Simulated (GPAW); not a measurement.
# CoO (R3m) in GPAW: a series of runs

One crystal, CoO, is run at these levels: BP86+D3(BJ), PBE; tasks: relaxation of cell and atoms, single point.

Everything below comes from runs of GPAW 26.7.0. Logs are shortened: lines on timing, memory, paths and dates and some standing lists are left out, and cuts for length are marked. The log counts tension as positive stress, the text compression.

**1. Starting point**

Symmetry: R3m, No. 160, trigonal system. Conventional cell: a = 3.204 Å, b = 3.204 Å, c = 7.699 Å, α = 90.00°, β = 90.00°, γ = 120.00°. Around Co (site symmetry 3m) lie 4 O at 1.91 to 1.96 Å. O (site symmetry 3m) is surrounded by 4 Co at 1.91 to 1.96 Å.

Measurements of this composition are mostly on another form, of space group No. 225.

**2. Relaxation of cell and atoms, BP86+D3(BJ), collinear spin, ferromagnetic start**

Input file run.py:

```python
from ase import Atoms
from ase.calculators.mixing import SumCalculator
from ase.filters import FrechetCellFilter
from ase.io import write
from ase.optimize import FIRE
from dftd3.ase import DFTD3
from gpaw import GPAW, PW, setup_paths

setup_paths.insert(0, '.')

atoms = Atoms(['Co', 'O'],
              cell=[[1.6022198417, 0.9250420569, 2.5664708903],
                    [-1.6022198417, 0.9250420569, 2.5664708903],
                    [0.0, -1.8500841138, 2.5664708903]],
              scaled_positions=[[0.99897832, 0.99897832, 0.99897832],
                                [0.75102103, 0.75102103, 0.75102103]],
              pbc=True)
atoms.set_initial_magnetic_moments([2.0, 0.0])

calc = GPAW(mode=PW(800),
            xc='GGA_X_B88+GGA_C_P86',
            kpts={'size': (6, 6, 6), 'gamma': True},
            occupations={'name': 'fermi-dirac', 'width': 0.05},
            nbands=17,
            convergence={'density': 1e-05, 'energy': 1e-05},
            maxiter=150,
            txt='gpaw.txt')
atoms.calc = SumCalculator([calc, DFTD3(method='bp', damping='d3bj')])
opt = FIRE(FrechetCellFilter(atoms), trajectory='relax.traj', logfile='-')
done = opt.run(fmax=0.02, steps=60)
calc.write('gs.gpw')
write('result.traj', atoms)
print('Converged:', done)
print('Cell:', atoms.cell.cellpar().round(4))
print('Volume:', round(atoms.get_volume(), 4))
print(atoms.get_scaled_positions().round(5))
```

Potentials or basis: PAW data sets generated in the run's folder for this functional, pw.

Started as:

```bash
gpaw-setup -f GGA_X_B88+GGA_C_P86 Co O
OMP_NUM_THREADS=1 python run.py
```

gpaw.txt:

```text
__  _  _
 | _ |_)|_||  |
 |__||  | ||/\| - 26.7.0

Input parameters:
  mode=PW(ecut=800.0),
  convergence={'density': 1e-05, 'energy': 1e-05},
  kpts=MonkhorstPack(size=(6, 6, 6), gamma=True),
  maxiter=150,
  nbands=17,
  occupations=Occupations(name='fermi-dirac', width=0.05),
  xc=XC(name='GGA_X_B88+GGA_C_P86')

Diagonalizing LCAO Hamiltonian
Converting LCAO to pw mode

       Co

       O

Atoms  # Å, Bohr magnetons
|   | symbol |         x |        y |        z |    initial magnetic moments |
|---|--------|-----------|----------|----------|-----------------------------|
| 0 |     Co | -0.000000 | 0.000000 | 7.691546 | ( 0.0000,  0.0000,  2.0000) |
| 1 |      O | -0.000000 | 0.000000 | 5.782421 | ( 0.0000,  0.0000,  0.0000) |

Unit cell  # Å
| periodic |         x |         y |        z |  lengths |    angles |
|----------|-----------|-----------|----------|----------|-----------|
|      yes |  1.602220 |  0.925042 | 2.566471 | 3.163793 | 60.851823 |
|      yes | -1.602220 |  0.925042 | 2.566471 | 3.163793 | 60.851823 |
|      yes |  0.000000 | -1.850084 | 2.566471 | 3.163793 | 60.851823 |

Number of symmetries: 6
Symmetry operations  # r_c * U_cc + t_c -> r_c
|   | kind |            matrix            |
|---|------|------------------------------|
| 0 |  E   |  1, 0, 0,  0, 1, 0,  0, 0, 1 |
| 1 |  σ   |  1, 0, 0,  0, 0, 1,  0, 1, 0 |
| 2 |  σ   |  0, 1, 0,  1, 0, 0,  0, 0, 1 |
| 3 |  C3  |  0, 1, 0,  0, 0, 1,  1, 0, 0 |
| 4 |  C3  |  0, 0, 1,  1, 0, 0,  0, 1, 0 |
| 5 |  σ   |  0, 0, 1,  0, 1, 0,  1, 0, 0 |
[... 196 lines left out ...]
No gap
No difference between direct/indirect transitions

Stress tensor  # eV/Ang^3
|         x |         y |         z |
|-----------|-----------|-----------|
|  0.010778 |  0.000000 | -0.000000 |
|  0.000000 |  0.010778 | -0.000000 |
| -0.000000 | -0.000000 | -0.025189 |

Forces  # eV/Ang
|        x |       y |        z |
|----------|---------|----------|
| -0.00000 | 0.00000 |  0.29514 |  # Co   0
| -0.00000 | 0.00000 | -0.29507 |  # O    1

Interpolating wave functions to new cell

       Co

       O

Atoms  # Å, Bohr magnetons
|   | symbol |         x |        y |        z |    initial magnetic moments |
|---|--------|-----------|----------|----------|-----------------------------|
| 0 |     Co | -0.000000 | 0.000000 | 7.687795 | ( 0.0000,  0.0000,  2.2576) |
| 1 |      O | -0.000000 | 0.000000 | 5.774445 | ( 0.0000,  0.0000,  0.2139) |

Unit cell  # Å
| periodic |         x |         y |        z |  lengths |    angles |
|----------|-----------|-----------|----------|----------|-----------|
|      yes |  1.597556 |  0.922349 | 2.564237 | 3.158833 | 60.761296 |
|      yes | -1.597556 |  0.922349 | 2.564237 | 3.158833 | 60.761296 |
|      yes | -0.000000 | -1.844698 | 2.564237 | 3.158833 | 60.761296 |
[... 185 lines left out ...]
| band index |      eig [eV] | occ [0-1] |      eig [eV] | occ [0-1] |
|------------|---------------|-----------|---------------|-----------|
|          0 |       -13.447 |     1.000 |       -12.983 |     1.000 |
|          1 |         0.449 |     1.000 |         1.557 |     1.000 |
|          2 |         0.479 |     1.000 |         1.605 |     1.000 |
|          3 |         0.480 |     1.000 |         1.606 |     1.000 |
|          4 |         4.584 |     1.000 |         6.097 |     1.000 |
|          5 |         4.584 |     1.000 |         6.098 |     1.000 |
|          6 |         6.811 |     0.066 |         7.334 |     0.000 |
|          7 |         7.046 |     0.001 |         9.327 |     0.000 |
|          8 |         7.047 |     0.001 |         9.330 |     0.000 |
|          9 |         7.163 |     0.000 |         9.393 |     0.000 |
|         10 |        20.659 |     0.000 |        21.121 |     0.000 |
|         11 |        20.659 |     0.000 |        21.121 |     0.000 |
|         12 |        21.179 |     0.000 |        21.642 |     0.000 |
|         13 |        26.831 |     0.000 |        27.375 |     0.000 |
|        ... |               |           |               |           |
|         16 |        27.318 |     0.000 |        27.826 |     0.000 |

No gap
No difference between direct/indirect transitions

Stress tensor  # eV/Ang^3
|         x |        y |         z |
|-----------|----------|-----------|
|  0.003035 | 0.000000 |  0.000000 |
| -0.000000 | 0.003035 |  0.000000 |
|  0.000000 | 0.000000 | -0.026696 |

Forces  # eV/Ang
|       x |        y |        z |
|---------|----------|----------|
| 0.00000 |  0.00000 |  0.23447 |  # Co   0
| 0.00000 | -0.00000 | -0.23441 |  # O    1

Interpolating wave functions to new cell

       Co

       O

Atoms  # Å, Bohr magnetons
|   | symbol |         x |        y |        z |    initial magnetic moments |
|---|--------|-----------|----------|----------|-----------------------------|
| 0 |     Co | -0.000000 | 0.000000 | 7.680068 | ( 0.0000,  0.0000,  2.2504) |
| 1 |      O | -0.000000 | 0.000000 | 5.759443 | ( 0.0000,  0.0000,  0.2137) |
[... 3840 lines left out ...]
Unit cell  # Å
| periodic |         x |         y |        z |  lengths |    angles |
|----------|-----------|-----------|----------|----------|-----------|
|      yes |  1.545852 |  0.892498 | 2.509502 | 3.079580 | 60.260621 |
|      yes | -1.545852 |  0.892498 | 2.509502 | 3.079580 | 60.260621 |
|      yes | -0.000000 | -1.784996 | 2.509502 | 3.079580 | 60.260621 |

Number of symmetries: 6
Symmetry operations  # r_c * U_cc + t_c -> r_c
|   | kind |            matrix            |
|---|------|------------------------------|
| 0 |  E   |  1, 0, 0,  0, 1, 0,  0, 0, 1 |
| 1 |  σ   |  1, 0, 0,  0, 0, 1,  0, 1, 0 |
| 2 |  σ   |  0, 1, 0,  1, 0, 0,  0, 0, 1 |
| 3 |  C3  |  0, 1, 0,  0, 0, 1,  1, 0, 0 |
| 4 |  C3
[... cut ...]
--------|
|          0 |       -13.030 |     1.000 |       -12.807 |     1.000 |
|          1 |         1.186 |     1.000 |         1.850 |     1.000 |
|          2 |         1.186 |     1.000 |         1.850 |     1.000 |
|          3 |         1.224 |     1.000 |         1.887 |     1.000 |
|          4 |         6.085 |     1.000 |         6.975 |     1.000 |
|          5 |         6.085 |     1.000 |         6.976 |     1.000 |
|          6 |         8.394 |     0.000 |         8.613 |     0.000 |
|          7 |         8.886 |     0.000 |        10.389 |     0.000 |
|          8 |         8.897 |     0.000 |        10.406 |     0.000 |
|          9 |         8.898 |     0.000 |        10.408 |     0.000 |
|         10 |        22.958 |     0.000 |        23.213 |     0.000 |
|         11 |        22.958 |     0.000 |        23.213 |     0.000 |
|         12 |        23.096 |     0.000 |        23.352 |     0.000 |
|         13 |        29.340 |     0.000 |        29.454 |     0.000 |
|        ... |               |           |               |           |
|         16 |        29.438 |     0.000 |        29.799 |     0.000 |

No gap
No difference between direct/indirect transitions
[... 1419 lines left out ...]
Stress tensor  # eV/Ang^3
|         x |         y |         z |
|-----------|-----------|-----------|
| -0.047883 |  0.000000 |  0.000000 |
|  0.000000 | -0.047883 |  0.000000 |
|  0.000000 |  0.000000 | -0.050353 |

Forces  # eV/Ang
|        x |        y |        z |
|----------|----------|----------|
|  0.00000 |  0.00000 |  0.00596 |  # Co   0
| -0.00000 | -0.00000 | -0.00592 |  # O    1

# Writing to gs.gpw (mode='')
```

stdout:

```text
Step          Energy          fmax
FIRE:    0      -15.520539        0.583072
FIRE:    1      -15.528296        0.497748
FIRE:    2      -15.538706        0.336505
FIRE:    3      -15.544788        0.130933
FIRE:    4      -15.542477        0.093309
FIRE:    5      -15.542518        0.089892
[... 19 lines left out ...]
FIRE:   25      -15.552651        0.025441
FIRE:   26      -15.552583        0.015099
Converged: True
Cell: [ 3.077   3.077   3.077  60.1696 60.1696 60.1696]
Volume: 20.6797
[[2.3000e-04 2.3000e-04 2.3000e-04]
 [7.4978e-01 7.4978e-01 7.4978e-01]]
```

It took 12 min on 1 thread of Arm Neoverse V2, shared host; peak memory 0.34 GiB.

What came out:

```yaml
Free_energy: -15.5603 eV
Relaxed_volume: 10.34 Å³/atom
Relaxed_cell: a = 3.077 Å, b = 3.077 Å, c = 3.077 Å, α = 60.17°, β = 60.17°, γ = 60.17°
Space_group_after_relaxing_to_0.05_Å: F-43m (No. 216)
Energy_gained_by_relaxing: 16.0 meV/atom
Ionic_steps: 27
Pressure_after_relaxing: -0.1 GPa
Largest_force_after_relaxing: 0.006 eV/Å
Band_gap_on_the_k_mesh: none (metal or under the smearing width)
Net_moment: 1.65 μB per cell
Site_moments: Co +1.47; O +0.10 μB
Dispersion_energy_per_atom: -0.502 eV
```

Forces in eV/Å, atoms in the order of the input:
```
Co   0.000  0.000  0.006
O    0.000  0.000 -0.006
```

Stress tensor (GPa, compression positive):
```
-0.23  0.00  0.00
 0.00 -0.23  0.00
 0.00  0.00  0.16
```

The path:
| step | energy change (eV) | largest force (eV/Å) | pressure (GPa) | volume (Å³) |
| --- | --- | --- | --- | --- |
| 1 | 0.0000 | 0.2946 | -6.27 | 22.82 |
| 2 | -0.0078 | 0.2340 | -5.45 | 22.67 |
| 3 | -0.0182 | 0.1248 | -3.86 | 22.39 |
| 4 | -0.0242 | 0.0022 | -1.74 | 22.02 |
| 5 | -0.0219 | 0.0927 | -0.40 | 21.61 |
| 6 | -0.0220 | 0.0893 | -0.39 | 21.61 |
| 7 | -0.0220 | 0.0818 | -0.39 | 21.61 |
| 8 | -0.0221 | 0.0714 | -0.40 | 21.60 |
| 9 | -0.0222 | 0.0580 | -0.41 | 21.59 |
| 10 | -0.0222 | 0.0427 | -0.46 | 21.58 |
| 11 | -0.0222 | 0.0264 | -0.57 | 21.56 |
| 12 | -0.0221 | 0.0113 | -0.84 | 21.54 |
| 13 | -0.0224 | 0.0010 | -1.43 | 21.52 |
| 14 | -0.0232 | 0.0111 | -1.95 | 21.47 |
| 15 | -0.0245 | 0.0246 | -2.12 | 21.40 |
| 16 | -0.0260 | 0.0383 | -2.00 | 21.30 |
| 17 | -0.0274 | 0.0454 | -1.64 | 21.17 |
| 18 | -0.0286 | 0.0364 | -1.51 | 20.99 |
| 19 | -0.0314 | 0.0052 | -0.79 | 20.77 |
| 20 | -0.0317 | 0.0342 | 1.29 | 20.52 |
| 21 | -0.0318 | 0.0318 | 1.22 | 20.53 |
| 22 | -0.0319 | 0.0272 | 1.09 | 20.54 |
| 23 | -0.0320 | 0.0211 | 0.90 | 20.56 |
| 24 | -0.0320 | 0.0137 | 0.68 | 20.59 |
| 25 | -0.0321 | 0.0058 | 0.42 | 20.62 |
| 26 | -0.0321 | 0.0012 | 0.16 | 20.65 |
| 27 | -0.0320 | 0.0058 | -0.10 | 20.68 |

Final structure:
```
Co O
1.0
     1.54246    0.89054    2.50915
    -1.54246    0.89054    2.50915
     0.00000   -1.78107    2.50915
Co O
1 1
Direct
  0.00023 0.00023 0.00023
  0.74978 0.74978 0.74978
```

Caveat: the k mesh is coarse (spacing up to 0.40 Å⁻¹), so the values aren't converged; each step starts from the last one's moments, so a moment once lost doesn't come back; the real-space grid changes only in steps as the cell moves; a cell with one magnetic atom can't hold antiferromagnetic order, which such compounds often take; semilocal functionals often make such compounds metallic where correlation or magnetic order opens a gap, which also shifts bond lengths; pairwise dispersion overbinds metals, which lowers pressure and volume.

[end of part 1 of 2]
